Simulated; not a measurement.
# Li6ZnO4: gradients before and after relaxing the atoms

Start: a Materials Project structure (computed, not necessarily an observed phase).

```yaml
crystal:
  lattice:
    - [6.47904, 0.00000, 0.00000]
    - [0.00000, 6.47904, 0.00000]
    - [0.00000, 0.00000, 4.60691]
  atoms:
    - { symbol: Li, position: [0.00000, 0.50000, 0.45660] }
    - { symbol: Li, position: [0.50000, 0.00000, 0.04340] }
    - { symbol: Li, position: [0.28129, 0.71871, 0.50000] }
    - { symbol: Li, position: [0.21871, 0.21871, 0.00000] }
    - { symbol: Li, position: [0.78129, 0.78129, 0.00000] }
    - { symbol: Li, position: [0.71871, 0.28129, 0.50000] }
    - { symbol: Li, position: [0.21871, 0.78129, 0.00000] }
    - { symbol: Li, position: [0.28129, 0.28129, 0.50000] }
    - { symbol: Li, position: [0.71871, 0.71871, 0.50000] }
    - { symbol: Li, position: [0.50000, 0.00000, 0.54340] }
    - { symbol: Li, position: [0.00000, 0.50000, 0.95660] }
    - { symbol: Li, position: [0.78129, 0.21871, 0.00000] }
    - { symbol: Zn, position: [0.50000, 0.50000, 0.00000] }
    - { symbol: Zn, position: [0.00000, 0.00000, 0.50000] }
    - { symbol: O, position: [0.73624, 0.00000, 0.28246] }
    - { symbol: O, position: [0.50000, 0.23624, 0.78246] }
    - { symbol: O, position: [0.23624, 0.50000, 0.21754] }
    - { symbol: O, position: [0.00000, 0.26376, 0.71754] }
    - { symbol: O, position: [0.00000, 0.73624, 0.71754] }
    - { symbol: O, position: [0.50000, 0.76376, 0.78246] }
    - { symbol: O, position: [0.26376, 0.00000, 0.28246] }
    - { symbol: O, position: [0.76376, 0.50000, 0.21754] }
```

Atom numbers follow the list; atoms alike are taken as one site, whose name carries the number of the first.

The numbers come from a DFT calculation (PBE, plane waves and PAW, scalar-relativistic, 420 eV cutoff, Γ-centred 3×3×5 k-points, Fermi–Dirac smearing 0.02 eV).

The largest force at the start is 0.13 eV/Å. Relaxing the ions at fixed cell moves them by 0.012 Å at most (atom 11, Li) and 0.011 Å rms. End positions:

```
CELL_PARAMETERS angstrom
6.47904 0.00000 0.00000
0.00000 6.47904 0.00000
0.00000 0.00000 4.60691
ATOMIC_POSITIONS crystal
Li 0.00000 0.50000 0.45924
Li 0.50000 0.00000 0.04076
Li 0.28252 0.71748 0.50000
Li 0.21748 0.21748 0.00000
Li 0.78252 0.78252 0.00000
Li 0.71748 0.28252 0.50000
Li 0.21748 0.78252 0.00000
Li 0.28252 0.28252 0.50000
Li 0.71748 0.71748 0.50000
Li 0.50000 0.00000 0.54076
Li 0.00000 0.50000 0.95924
Li 0.78252 0.21748 0.00000
Zn 0.50000 0.50000 0.00000
Zn 0.00000 0.00000 0.50000
O 0.73577 0.00000 0.28034
O 0.50000 0.23577 0.78034
O 0.23577 0.50000 0.21966
O 0.00000 0.26423 0.71966
O 0.00000 0.73577 0.71966
O 0.50000 0.76423 0.78034
O 0.26423 0.00000 0.28034
O 0.76423 0.50000 0.21966
```

| site | atom | moved (Å) | first shell before | first shell after | V_zz before (10²¹ V/m²) | η before |
| --- | --- | --- | --- | --- | --- | --- |
| Li1 | 1 | 0.012 | 4 O at 1.89–1.95 Å | 4 O at 1.88–1.94 Å | 0.030 | 0.47 |
| Li3 | 3 | 0.011 | 4 O at 1.95–2.08 Å; also 2 Li at 2.32 Å | 4 O at 1.94–2.09 Å; also 2 Li at 2.32 Å | -0.18 | 0.71 |
| Zn | 13 | 0.000 | 4 O at 1.98 Å | 4 O at 1.99 Å | 3.14 | 0.00 |
| O | 15 | 0.010 | 6 Li at 1.89–2.08 Å, 1 Zn at 1.98 Å | 6 Li at 1.88–2.09 Å, 1 Zn at 1.99 Å | 3.68 | 0.17 |

Q: How do the gradients change?

A: 

```
site  atom  V_zz after  η after  change of V_zz
 Li1     1       0.035     0.35           +0.01
 Li3     3       -0.19     0.68           -0.01
  Zn    13        2.96     0.00           -0.18
   O    15        3.78     0.18           +0.10
```

The largest change of V_zz is on Zn, from 3.14 to 2.96. In per cent, |V_zz| changes by -6 on Zn, +3 on O (all sites that start above 0.5).

With these PAW files V_zz is typically within 2 to 3 % of all-electron values, but misses above 10 % occur on Li.

Of two timed runs behind this (inputs of 22 atoms), the shorter took 7.7 s of wall time and the longer 18 s, on one thread of Intel Xeon 6975P-C (Granite Rapids). Launch command: `dft run input.yaml --threads 1 --pin off --max-ram 2560MiB --backend cpu --events-out ev --progress --plain --runs-dir out`. The hosts were shared, so the times are rough. The program was a development build.
